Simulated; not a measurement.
Space group Ibam (No. 72). a = 5.527 Å, b = 10.441 Å, c = 5.501 Å, α = 90.00°, β = 90.00°, γ = 90.00°
```tsv
atom	site	symmetry	x	y	z
Be	4a	222	0.0000	0.0000	0.2500
Br	8j	..m	0.7175	0.6154	0.5000
```

Equation of state of this BeBr2 structure (not necessarily the ground state), with shape and atoms relaxed at each volume where symmetry leaves them free. These are results of DFT PBE+D3(BJ), scalar-relativistic, plane waves, PAW, not measurements.

Cutoff 420 eV; k points 6×6×6 on the computed 6-atom cell (Γ-centred); Gaussian smearing, width 0.02 eV; no spin polarisation.

```csv
V (Å³/atom),E − E(largest V) (meV/atom),P (GPa),gap on mesh (eV)
23.278,10.24,1.91,5.00
24.071,2.52,1.24,5.13
24.865,-2.26,0.72,5.23
25.659,-4.73,0.32,5.32
26.452,-5.45,0.02,5.35
27.246,-4.83,-0.24,5.31
28.039,-3.23,-0.41,5.28
29.097,0.00,-0.57,5.25
```

**Question.** Fit a third-order Birch–Murnaghan equation to E(V).

**Answer.** V0 = 26.44 Å³/atom, B0 = 9 GPa, B0' = 8.5.

Timing: 8 of the runs behind this (inputs of 6 atoms) needed 33 to 57 s of wall time each (median 39 s), on one thread of Arm Neoverse V1. The hosts were shared, and the program was a development build.
